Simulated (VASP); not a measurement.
Runs of VASP 6.6.1 on ZrTiN2. The structure is tetragonal, space group P4/mmm (No. 123). The conventional cell has a = 3.159 Å, b = 3.159 Å, c = 4.460 Å, α = 90.00°, β = 90.00°, γ = 90.00°. Zr (site symmetry 4/mmm) is surrounded by 6 N at 2.23 Å. Ti (site symmetry 4/mmm) has 6 N at 2.23 Å as nearest neighbours. N (site symmetry 4/mmm) has 2 Ti at 2.23 Å and 4 Zr at 2.23 Å as nearest neighbours. Around N (site symmetry 4/mmm) lie 2 Zr at 2.23 Å and 4 Ti at 2.23 Å. The cell comes from a database or a generator and needn't be the stable form of this composition.

```csv
task,level,potentials or basis,spin,cell,k mesh,cutoff (eV),smearing,k mesh for the DOS,other keys,gap on the mesh (eV),pressure (GPa)
single point,LDA,"VASP PAW LDA potentials, release 54 (Zr_sv, Ti_sv, N)",off,as given,8 × 8 × 6,520,gaussian 0.1 eV,-,-,none,-14.6
atomic charges,vdW-DF,"VASP PAW PBE potentials, release 64 (Zr_sv, Ti_sv, N)","SOC, no magnetisation",cell strained at random at fixed volume,6 × 6 × 5,800,tetrahedron,-,ENCUT = 800; LASPH = no,-,5.2
density of states,revPBE,"VASP PAW PBE potentials, release 64 (Zr_sv, Ti_sv, N_s)",off,as given,8 × 8 × 6,400,tetrahedron,-,-,none,(a)
relaxation of cell and atoms,RPBE+D4,"VASP PAW PBE potentials, release 54 (Zr_sv, Ti_sv, N)",off,relaxed from: volume scaled by 0.92,8 × 8 × 6,600,fermi-dirac 0.1 eV,-,-,none,0.0
```

**Question.** Estimate the missing entries.

**Answer.** (a) 0.3.

Caveats: the PAW data sets were made with another functional, which shifts forces and pressure a little (some runs); tetrahedron occupations give inexact forces and stress in metals (some runs); pairwise dispersion overbinds metals, which lowers pressure and volume (some runs).

A k mesh can miss the band edges, and rows without SOC leave out spin-orbit coupling on Zr.

A gap of «none» marks a metal or a gap under the smearing width.

Timing: 4 timed runs behind this (inputs of 4 atoms) needed 27 s to 12 min of wall time each, on one MPI rank of Intel Xeon Platinum 8488C (Sapphire Rapids). For example: LDA single point, 27 s; RPBE+D4 cell relaxation, 2.5 min. Launch command of the longest: `mpirun -np 1 vasp_ncl > vasp.out`. Each time covers all that its run computed. The hosts were shared, so the times are rough.
